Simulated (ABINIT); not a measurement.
Crystal: YAu.

```
CELL_PARAMETERS angstrom
3.55900 0.00000 0.00000
0.00000 3.55900 0.00000
0.00000 0.00000 3.55900
ATOMIC_POSITIONS crystal
Au 0.00000 0.00000 0.00000
Y 0.50000 0.50000 0.50000
```

```yaml
Program: ABINIT 10.8.3 (patched build)
Task: single point
Functional: PBE
Potentials_or_basis: JTH PAW PBE v2.0
Cutoff: 544 eV
k_mesh: 8 × 8 × 8
Occupations: fermi-dirac, width 0.05 eV
Spin: no spin polarisation
```

On this cell: pressure 3.2 GPa; largest force zero by symmetry; band gap on the k mesh none (metal or under the smearing width).

The same run follows on a disturbed copy (atoms moved at random, drawn with an rms of 0.05 Å):

```
Au Y
1.0
     3.55900    0.00000    0.00000
     0.00000    3.55900    0.00000
     0.00000    0.00000    3.55900
Au Y
1 1
Direct
  0.99804 0.99528 0.01834
  0.50179 0.48875 0.50467
```

Task: What changes?

Result: The energy (extrapolated to zero smearing) moves by +2.2 meV/atom; pressure 3.3 GPa; largest force 0.154 eV/Å; band gap on the k mesh none (metal or under the smearing width).

Forces in eV/Å, atoms in the order of the input:
```
Au   0.038 -0.064 -0.134
Y   -0.038  0.064  0.134
```

Stress tensor (GPa, compression positive):
```
 3.29 -0.01 -0.03
-0.01  3.29  0.05
-0.03  0.05  3.27
```

Timing: of two timed runs behind this (PBE single point; inputs of 2 atoms), the shorter took 42 s of wall time and the longer 4.8 min, on one thread of Arm Neoverse V2. Launch command: `abinit run.abi > log 2>&1`. The hosts were shared, so the times are rough.
